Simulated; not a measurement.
# CuI, space group P6_3mc: an optical spectrum

With the program through its Python package.

Notebook, run cell by cell (the value of a cell's last expression is shown):

```python
import dft as az
import numpy as np
```

```python
FILLING = "fixed"
XC = "r2scan"
ECUT = 550
KMESH = (6, 6, 4)

lattice = az.Lattice.of(
    (4.31, 0.0, 0.0),
    (-2.155, 3.732569, 0.0),
    (0.0, 0.0, 7.09),
)
sites = [
    ("Cu", (1 / 3, 2 / 3, 0.0)),
    ("Cu", (2 / 3, 1 / 3, 0.5)),
    ("I", (1 / 3, 2 / 3, 0.385)),
    ("I", (2 / 3, 1 / 3, 0.885)),
]
cell = az.Crystal(lattice=lattice)
for symbol, position in sites:
    cell = cell.atom(symbol, position)
```

```python
[site.symbol for site in cell.resolved().sites]
```

    ['Cu', 'Cu', 'I', 'I']

```python
base = (
    cell.calculation()
    .occupations(FILLING)  # whole-number filling, right only where there is a gap
    .functional(XC)
    .basis(ECUT)  # a bare number is in eV
    .kpoints(*KMESH, center="gamma")  # sampling of the Brillouin zone
    .optics(energy_step=0.05, nscf_kmesh=(6, 6, 4))
)
res = base.run(threads=1, pin="off")
spectra = res.optics()
energy, filling = np.asarray(spectra.photon_energy_ev), spectra.band_filling
gapped = filling.kind == "insulating"
eps1 = np.asarray(filling.eps1 if gapped else filling.eps1_interband)[:3].mean(axis=0)
eps2 = np.asarray(filling.eps2 if gapped else filling.eps2_interband)[:3].mean(axis=0)
print("filling:", filling.kind, "- valid up to", round(spectra.valid_up_to_ev, 2), "eV,", spectra.n_bands, "bands")
top = min(12, spectra.valid_up_to_ev)
# mean of xx, yy and zz; between bands only where the bands are partly filled
print("E (eV)    eps1      eps2")
for e in np.arange(0.5, top + 0.01, 0.5):
    print(f"{e:5.1f} {np.interp(e, energy, eps1):9.3f} {np.interp(e, energy, eps2):9.3f}")
if gapped:
    print("eps_inf, bands beyond those summed included:", np.round(filling.eps_inf[:3], 3))
print("f-sum electrons:", np.round(filling.get("f_sum_n_eff"), 3))
```

    filling: insulating - valid up to 5.68 eV, 44 bands
    E (eV)    eps1      eps2
      0.5     5.339     0.000
      1.0     5.505     0.000
      1.5     5.934     0.015
      2.0     6.241     0.605
      2.5     6.531     0.792
      3.0     7.356     1.762
      3.5     8.350     2.488
      4.0     7.236     5.928
      4.5     3.761     5.386
      5.0     6.095     3.277
      5.5     4.662     7.671
    eps_inf, bands beyond those summed included: [5.814 5.814 5.686]
    f-sum electrons: [15.564 15.564 15.188]

Reading the output:
- Averages over directions belong to no single polarisation, least of all in layered crystals.
- Without a Hubbard U or exact exchange, semilocal functionals often make such 3d compounds metallic or too weakly gapped.
- The starting cell is as deposited in a crystallographic database; the results hold for this polymorph, which needn't be the stable one.
- Independent-particle spectra on Kohn-Sham bands hold no excitons, and semilocal gaps are too small.
- It ran for 5.8 min on 1 thread of Arm Neoverse V1, on a shared host, peak memory 1.1 GiB.
